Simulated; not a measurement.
Input

```yaml
crystal:
  lattice:
    - [0.0, 2.4991196901, 2.4991196901]
    - [2.4991196901, 0.0, 2.4991196901]
    - [2.4991196901, 2.4991196901, 0.0]
  atoms:
    - { symbol: Th, position: [0.0, 0.0, 0.0] }
hamiltonian:
  xc: lda
  pseudopotentials:
    kind: paw
    paw:
      Th: "pseudopotentials/Th.paw"
basis:
  ecutwfc: 420
  fft_grid_basis: typed
kpoints:
  mp_grid: { grid: [18, 18, 18], shift: [0, 0, 0] }
magnetization:
  spin_polarized: false
scf:
  occupations: { method: fermi_dirac, width: 0.1 }
```

and its output:

```
Warning: the record states the generating functional pbe (its physics header spells it `PBE`), which answers neither for hamiltonian.xc's functional nor for the lda family's — results may be inconsistent (PPs are generated against a specific XC)
Engine: dft, aarch64-unknown-linux-gnu
Pseudopotentials: kind: paw
Pseudopotential: Th, paw, valence charge 12, recommended cutoff 420 eV (normal) 
Functional definition: SPW92
  exchange = slater_x
  correlation = pw_c
Crystal: 1 atoms, lattice volume = 31.217 Å³
Basis set: ecut = 420 eV, 609 PW (Γ)
Bands: 10, of which v1, the nominal top of the filled ones, is band 6 counted from 1 (5 counted from 0)
Symmetry: 48 space group operations
Space group: Fm-3m (ITA 225), of the structure as read, at distance tolerance 3.1e-5 Å
k-points: 195 of 5832
Non-local potential: Th, projectors of the file, l = 0: 3, l = 1: 2, l = 2: 2, l = 3: 3
PAW form: soft (Blöchl's): semilocal exchange-correlation on the pseudo side does not see the compensation charge
PAW frozen core: Th, regenerated for the run's functional, and the local potential with it (the file was generated under x = pbe(κ = 0.804, μ = 0.2195149727645171), c = pbe(β = 0.06672455060314922))
PAW one-centre angular grid: Th, 590 points (default); XC on 64 Gauss nodes
Initial density: superposition of atomic densities (neutral atoms: chi_scale 0, normalization atom), corrected by the library's trained network
Initial wavefunctions: pseudopotential atomic-orbital guess
Functional: x = slater, c = lda
SCF iter   1: F=—  HF=-12872.386410 eV  |F-HF|=—  |Δ(HF+E_count)|=         —  Δρ=7.10e-3  dr2=1.02e-2  ethr=1.77e-3  ⟨swp⟩=4.3  Hψ=10015  notcnv=0
SCF iter   2: F=—  HF=-12872.384498 eV  |F-HF|=—  |Δ(HF+E_count)|=   1.91e-3  Δρ=3.72e-3  dr2=2.67e-3  ethr=8.53e-5  ⟨swp⟩=2.6  Hψ=4429  notcnv=0
SCF iter   3: F=—  HF=-12872.383844 eV  |F-HF|=—  |Δ(HF+E_count)|=   6.54e-4  Δρ=2.53e-4  dr2=1.04e-5  ethr=2.23e-5  ⟨swp⟩=2.8  Hψ=3848  notcnv=0
SCF iter   4: F=—  HF=-12872.383853 eV  |F-HF|=—  |Δ(HF+E_count)|=   8.97e-6  Δρ=4.32e-5  dr2=4.04e-7  ethr=8.63e-8  ⟨swp⟩=2.1  Hψ=3128  notcnv=0
iter 5 did not close the SCF: its close was put off for the readings that it lacked (scf_convergence_deferred on its scf_iter line)
SCF iter   5: F=-12872.383853 eV  HF=-12872.383853 eV  |F-HF|=8.69e-9  |Δ(HF+E_count)|=   2.08e-8  Δρ=8.25e-6  dr2=1.95e-8  ethr=3.36e-9  ⟨swp⟩=2.0  Hψ=3169  notcnv=0
SCF iter   6: F=-12872.383853 eV  HF=-12872.383853 eV  |F-HF|=1.07e-10  |Δ(HF+E_count)|=   2.64e-9  Δρ=7.07e-7  dr2=1.31e-10  ethr=1.62e-10  ⟨swp⟩=1.0  Hψ=5862  notcnv=0
SCF 1 converged in 6 iterations: F = -12872.383853 eV  dr2 = 1.31e-10
SCF converged after 6 iterations
Free energy (F): -12872.383853 eV
Harris-Foulkes:  -12872.383853 eV  (|F-HF|=1.07e-10)
Internal energy: -12872.339424 eV  (E = F + TS)
E sigma→0 (E₀):  -12872.361639 eV
Entropy (-TS):   -0.044429 eV (-44.429 meV/atom)
Fermi energy:    15.957834 eV
--- Per-component energies (eV) ---
  E_band       = 3.498787
  E_kinetic    = 226.549122
  E_local      = -310.243766  (includes V_loc(G=0)·N_el)
  E_nonlocal   = 162.605789
  E_hartree    = 76.555298
  E_xc         = -386.212658
  E_vxc        = -179.018498  (∫ρ·V_xc dr)
  E_paw        = -11690.805614  (= ΣΔE_a)
  E_vpaw       = -49.504282  (= ΣTr[D̂ρ^β])
  E_aug_tail   = -0.000001  (compensation charges beyond the density's cutoff)
  E_ewald      = -951.028473
  E_core_change = 0.240879  (= ΣΔE_core)
  E_smearing   = -0.044429  (= −TS)
  E_closure    = -0.000000  (closes the sum)
  Σ components = -12872.383853   (vs F -12872.383853, Δ=0.00e0)
```

The run behind this took 1.6 s of wall time on 4 threads (processor not recorded). The program was a development build.
